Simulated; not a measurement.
## How far is PAW off for Fe3Si?

```
CELL_PARAMETERS angstrom
0.00000 2.82750 2.82750
2.82750 0.00000 2.82750
2.82750 2.82750 0.00000
ATOMIC_POSITIONS crystal
Fe 0.50000 0.50000 0.50000
Fe 0.25000 0.25000 0.25000
Fe 0.75000 0.75000 0.75000
Si 0.00000 0.00000 0.00000
```

Atoms are numbered in the order listed.

The geometry is COD entry 9015110, unchecked; take it as a test cell. It is an old determination, and later ones may differ.

The magnetic state is the one reached from the start moments; no search over orders was made, so it needn't be the ground state.

Methods: DFT, PBE, PAW with the program's default frozen-core files, scalar-relativistic; DFT, PBE, all-electron PAW with datasets made for the crystal, scalar-relativistic; DFT, PBE, all-electron LAPW, scalar-relativistic.

For PAW: a Γ-centred 10×10×10 k mesh, Fermi–Dirac smearing of 0.03 eV, cutoff 420 eV, spin-polarised from start moments Fe1 3, Fe2 3, Fe3 3 μB. The crystal-made all-electron datasets (AE datasets) take a cutoff of 320 eV at this cell. LAPW targets a basis error of 1 meV/atom. The runs share mesh, smearing and spin set-up. Plane-wave (PAW) pressures include the program's estimate of the Pulay term.

Stress and pressure are positive in compression.

Levels count from the Fermi level.

| quantity | PAW | AE datasets | LAPW |
| --- | --- | --- | --- |
| pressure (GPa) | -5.70 | -5.76 | -5.76 |
| moment of the cell (μB) | 5.154 | 5.150 | 5.150 |
| highest filled spin-up level at K (eV) | -0.275 | -0.269 | -0.269 |
| lowest empty spin-up level at K (eV) | 0.188 | 0.183 | 0.183 |
| highest filled spin-up level at U (eV) | -0.275 | -0.269 | -0.269 |
| lowest empty spin-up level at U (eV) | 0.188 | 0.183 | 0.183 |
| highest filled spin-up level at Γ (eV) | -0.337 | -0.345 | -0.345 |
| lowest empty spin-up level at Γ (eV) | 3.437 | 3.441 | 3.441 |

PAW's pressure differs from the LAPW value by +0.06 GPa.

Run times: 3 timed runs behind this (inputs of 4 atoms) needed 63 s to 4.9 min of wall time each, on one thread of AMD EPYC 7R13 (Zen 3). Launch command: `dft run input.yaml --threads 1 --pin off --max-ram 6144MiB --backend cpu --events-out ev --progress --plain --runs-dir out`. The hosts were shared, so the times are rough. The program was a development build.
